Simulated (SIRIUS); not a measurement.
Runs of SIRIUS 7.12.0 on AlAs. It takes space group F-43m (No. 216, cubic). The conventional cell has a = 5.661 Å, b = 5.661 Å, c = 5.661 Å, α = 90.00°, β = 90.00°, γ = 90.00°. As (site symmetry -43m) is surrounded by 4 Al at 2.45 Å. Around Al (site symmetry -43m) lie 4 As at 2.45 Å. 

```tsv
task	level	reference energy of the basis	start of the SCF	gap on the mesh (eV)	V0 of scaled cells (Å³/atom)	B0 (GPa)
equation of state	PBEsol	-	-	-	22.83	72
equation of state	PBE	-	-	-	(a)	(b)
single point	PBE	0.16 Ha	LDA density	1.45	-	-
single point	PBEsol	0.16 Ha	LDA density	1.33	-	-
```

Alike in all rows: potentials or basis all-electron FP-LAPW, apw+lo standard; no spin polarisation; cell as given; k mesh 8 × 8 × 8; cutoff (eV) 184; smearing fermi-dirac 0.05 eV.

Q: Fill in the values left out.

A: (a) 23.49; (b) 66.

A k mesh can miss the band edges, and the runs leave out spin-orbit coupling on As.

Timing: 4 timed runs behind this (inputs of 2 atoms) took 39 s to 4.5 min of wall time each, on one thread of Arm Neoverse V2. For example: PBE single point, 39 s; PBEsol equation of state, 4.5 min. Each time covers all that its run computed. The hosts were shared with other jobs.
